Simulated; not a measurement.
Relaxing Ti₂Ga₃

These are results of DFT PBE, scalar-relativistic, plane waves, PAW, not measurements. Cutoff 420 eV, Γ-centred k mesh, Gaussian smearing, no spin polarisation in the final step.

This is the end of a relaxation of cell and atoms.

```
Ti Ga
1.0
     6.30041    0.00000    0.00000
     0.00000    6.30041    0.00000
     0.00000    0.00000    3.99813
Ti Ga
4 6
Direct
  0.30343 0.12702 0.50000
  0.87298 0.30343 0.50000
  0.69657 0.87298 0.50000
  0.12702 0.69657 0.50000
  0.00000 0.00000 0.00000
  0.50000 0.50000 0.50000
  0.18254 0.39557 0.00000
  0.60443 0.18254 0.00000
  0.81746 0.60443 0.00000
  0.39557 0.81746 0.00000
```

Formation energies are uncorrected and refer to the elements' standard structures at the same level.

Problem. What space group does it have?

Solution. P4/m (No. 83). Conventional cell: a = 6.300 Å, c = 3.998 Å. Ti has 9 Ga at 2.66–2.88 Å and 3 Ti at 2.93–2.95 Å; Ga on Wyckoff site a (1 atom of the primitive cell) is coordinated by 4 Ga at 2.74 Å and 8 Ti at 2.88 Å; Ga on Wyckoff site d (1 atom of the primitive cell) has 4 Ti at 2.66 Å and 8 Ga at 2.90 Å; around Ga on Wyckoff site j (4 atoms of the primitive cell) lie 6 Ga at 2.65–2.98 Å and 6 Ti at 2.73–2.85 Å.

Problem. What is its formation energy per atom?

Solution. -0.46 eV/atom.

Problem. Is it a metal?

Solution. Yes, bands cross the Fermi level on the 6×6×10 mesh.

The final run used a 6×6×10 mesh on its 10-atom cell and 0.10 eV smearing. The k mesh leaves about 4 meV/atom of noise in metals.

Cost: 2 runs of about 5.7 core-minutes in all, on Arm Neoverse V2 (shared hosts).